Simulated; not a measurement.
A 5-atom cell of CaTiO3 started from a crystallographic database, relaxed with r2SCAN. It is cubic, Pm-3m (No. 221); a = 3.852 Å in the conventional setting, 11.43 Å³ an atom. Around Ca lie 12 O at 2.72 Å; around Ti lie 6 O at 1.93 Å; around O lie 2 Ti at 1.93 Å and 4 Ca at 2.72 Å.

The axes x, y and z are those of this cell:
```yaml
crystal:
  lattice:
    - [2.72377, -2.72381, 0.00000]
    - [2.72377, 2.72381, 0.00000]
    - [0.00000, 0.00000, 3.85202]
  atoms:
    - { symbol: Ca, position: [0.50000, 0.50000, 0.00000] }
    - { symbol: Ti, position: [0.00000, 0.00000, 0.50000] }
    - { symbol: O, position: [0.00000, 0.00000, 0.00000] }
    - { symbol: O, position: [0.00000, 0.50000, 0.50000] }
    - { symbol: O, position: [0.50000, 0.00000, 0.50000] }
```

Unstrained: The PBE gap is indirect, 1.933 eV (R to Γ), below the direct gap of 2.376 eV at Γ. The r2SCAN gap is indirect, 2.324 eV (R to Γ), below the direct gap of 2.795 eV at Γ. HSE06 gives an indirect gap of 3.395 eV, from R to Γ; the least direct gap is 3.904 eV at Γ. Meshes: PBE 6×6×6, r2SCAN 6×6×6, HSE06 4×4×4. Strains are changes of length per length. After each strain the atoms were relaxed again with r2SCAN in this cell and within any symmetry left, so distortions that break it or need a larger cell weren't tested; points keep the names that they have in the unstrained zone. Spin-unpolarised throughout; all numbers are computed.

Problem. Apply uniaxial +2.69 % along y, other directions held. How far does the gap move, against the unstrained cell?

Solution. PBE: the gap goes from 1.933 to 1.822 eV (-0.111 eV). r2SCAN: the gap goes from 2.324 to 2.204 eV (-0.121 eV). HSE06: the gap goes from 3.395 to 3.265 eV (-0.129 eV). The r2SCAN energy rises by 8.4 meV an atom.

Problem. One strain changed the r2SCAN stress by xx -12.95, yy -12.95, zz -6.13 GPa (compression positive) and the gap by -0.161 eV (PBE), -0.183 eV (r2SCAN), -0.185 eV (HSE06). Which kind of strain was it, and roughly how large?

Solution. Biaxial +3.28 % in x and y, z held. The pattern of the stress gives the kind; the size needs the stiffness, so it is an estimate.

Problem. One strain changed the r2SCAN stress by xx +22.24, yy +22.24, zz +22.24 GPa (compression positive) and the gap by +0.155 eV (PBE), +0.186 eV (r2SCAN), +0.204 eV (HSE06). Which kind of strain was it, and roughly how large?

Solution. Isotropic -3.07 % on every length. The pattern of the stress gives the kind; the size needs the stiffness, so it is an estimate.

The meshes of the hybrids are coarse, so their gaps aren't converged to the digits shown.

Wall times with 5 atoms in the input: PBE single point (4 runs), 1.3 to 1.5 s each; r2SCAN single point (4 runs), 3.2 to 3.6 s each; HSE06 single point (4 runs), 18 to 23 s each. They ran on 4 threads of Arm Neoverse V2. Launch command: `dft run input.yaml --threads 4 --pin off --max-ram 4608MiB --backend cpu --events-out ev --progress --plain --runs-dir out`. Each time covers all that its run computed. The hosts were shared, and the program was a development build.
